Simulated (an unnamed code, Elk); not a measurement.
## AgCl: Kohn–Sham core eigenvalues

```xyz
4
Lattice="1.8709 -5.5566 0.0000 1.8709 5.5566 0.0000 0.0000 0.0000 3.9240" Properties=species:S:1:pos:R:3 pbc="T T T"
Ag    1.8709    1.1496    2.9430
Ag    1.8709   -1.1496    0.9810
Cl    1.8709   -4.0613    0.9810
Cl    1.8709    4.0613    2.9430
```

Atom numbers follow the list: Ag1, Ag2, Cl3, Cl4.

Structure from Materials Project entry mp-570858 (possibly hypothetical), not relaxed further.

Computed with DFT, PBE, all-electron APW+lo, Dirac cores, scalar-relativistic bands in Elk 11.2.3 with local patches.

Settings: a Γ-centred 8×8×7 k mesh, Fermi–Dirac smearing of 0.0272 eV, R·Kmax = 8 on the mean sphere radius, lmax = 10, no spin polarisation; local orbitals for empty d or f shells were added to the species files; the unnamed code's LAPW agrees with Elk's plain run of this crystal within 0.15 eV in the gap (where the two part, Elk's levels and gaps are left out).

Levels are Kohn–Sham eigenvalues in eV below the valence-band top. Cores are solved by the Dirac equation on point nuclei, without Breit or QED terms; the bands are scalar-relativistic. These are initial-state values: measured binding energies are usually larger (except deep s levels of the heaviest atoms), while splittings and shifts carry over better.

Ag1 (sphere radius 2.58 bohr, 45.74 e inside): 1s 25311.3, 2s 3721.7, 2p1/2 3458.1, 2p3/2 3282.8, 3s 678.33, 3p1/2 573.50, 3p3/2 542.55, 3d3/2 357.03, 3d5/2 350.80
Cl3 (sphere radius 2.18 bohr, 15.58 e inside): 1s 2744.2, 2s 245.90, 2p1/2 185.96, 2p3/2 184.26

(1) What are the spin–orbit splittings of the core shells of Cl3?

Shifts from these values (positive: deeper below the valence-band top) under changes of the run:

| change | Ag1 1s (eV) | Ag1 3d5/2 (eV) | Cl3 1s (eV) | Cl3 2p3/2 (eV) |
| --- | --- | --- | --- | --- |
| volume scaled by 0.94 | +0.20 | +0.21 | +0.23 | +0.24 |
| volume scaled by 0.98 | +0.06 | +0.07 | +0.07 | +0.08 |
| volume scaled by 1.01 | -0.03 | -0.03 | -0.04 | -0.04 |
| volume scaled by 1.04 | -0.12 | -0.13 | -0.14 | -0.15 |
| volume scaled by 0.96 | +0.13 | +0.14 | +0.15 | +0.16 |
| volume scaled by 0.99 | +0.03 | +0.03 | +0.03 | +0.04 |
| volume scaled by 1.02 | -0.06 | -0.07 | -0.07 | -0.08 |
| volume scaled by 1.06 | -0.17 | -0.18 | -0.21 | -0.23 |

Results:

(1) 2p 1.7 eV.

Wall-clock times with 4 atoms in the input: unnamed code, 1.8 min, on one thread (where recorded). The unnamed code was a development build.
